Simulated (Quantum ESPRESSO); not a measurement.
# TiS under changes of volume

One of the cells (14.870 Å³/atom); the others are scaled copies at fixed shape and fractional positions:

```
Ti S
1.0
     3.26717    0.00000    0.00000
    -1.63359    2.82945    0.00000
     0.00000    0.00000    3.21706
Ti S
1 1
Direct
  0.66667 0.33333 0.00000
  0.00000 0.00000 0.50000
```

The cell comes from a database or a generator and needn't be the stable form of this composition.

```yaml
Program: Quantum ESPRESSO 7.5
Functional: PBE
Potentials_or_basis: SSSP 1.3 efficiency PBE
Cutoff: 748 eV
Density_cutoff: 5987 eV
k_mesh: 9 × 9 × 8
Occupations: fermi-dirac, width 0.05 eV
Spin: no spin polarisation
```

```csv
volume (Å³/atom),energy over the lowest point (meV/atom),pressure (GPa)
13.978,?,?
14.275,12.01,6.6
14.572,3.03,3.2
14.870,0.00,0.2
15.167,2.30,-2.6
15.465,9.38,-5.0
15.762,20.75,-7.2
```

Task: What does the run at 13.978 Å³/atom give?

Result: Energy over the lowest point 27.61 meV/atom; pressure 10.3 GPa.

Worked out: A Birch-Murnaghan fit of order 3 (a polynomial in V^(-2/3)) to the other rows has its minimum at 14.88 Å³/atom with B0 = V·E''(V) = 143 GPa and B' = 4.5 at fixed shape and positions, which overstates the stiffness. It gives 27.60 meV/atom at 13.978 Å³/atom, against the run's 27.61, and -dE/dV = 10.3 GPa, against 10.3.

Energies are extrapolated to zero smearing.

Cost: 7 timed runs behind this (PBE single point; inputs of 2 atoms) took 20 to 21 s of wall time each (median 21 s), on one thread of Arm Neoverse V2. Launch command: `OMP_NUM_THREADS=1 pw.x -in pw.in > pw.out`. The hosts were shared with other jobs.
